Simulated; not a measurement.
# RbAlF$_{4}$, a database entry at a rescaled volume

```xyz
6
Lattice="3.6824 0.0000 0.0000 0.0000 3.6824 0.0000 0.0000 0.0000 6.3472" Properties=species:S:1:pos:R:3 pbc="T T T"
Rb    1.8412    1.8412    3.1736
Al    0.0000    0.0000    0.0000
F     1.8412    0.0000    0.0000
F     0.0000    1.8412    0.0000
F     0.0000    0.0000    1.7582
F     0.0000    0.0000    4.5890
```

The numbers come from plane-wave PAW DFT: r2SCAN, no spin polarisation, 500 eV, 7×7×4 Γ-centred k points, fermi-dirac occupations (width 0.1 eV). Nothing was relaxed.

- Formation energy: -3.65 eV an atom against the elements' usual phases (free molecules for gases, crystals otherwise, with no correction for O₂ or N₂), so it is bound against them; other compounds may still compete. Relaxing would lower it.
- Forces: The largest is on F5 (and as large on other atoms): 0.17 eV/Å, components (0.00, 0.00, 0.17). It makes 180° with the line to a nearest neighbour, Al2 at 1.76 Å, pointing away from it.
- Stress: The pressure is -1.2 GPa (compression positive), so with the atoms held at these fractions the cell would first shrink.
- Electronic structure: The gap is 7.92 eV, indirect (the least direct gap found is 8.36 eV). A semilocal functional usually gives too small a gap.

Origin: a database entry at a rescaled volume.

The run behind this (6 atoms in its input) took 44 s of wall time on one thread (processor not recorded). The program was a development build.
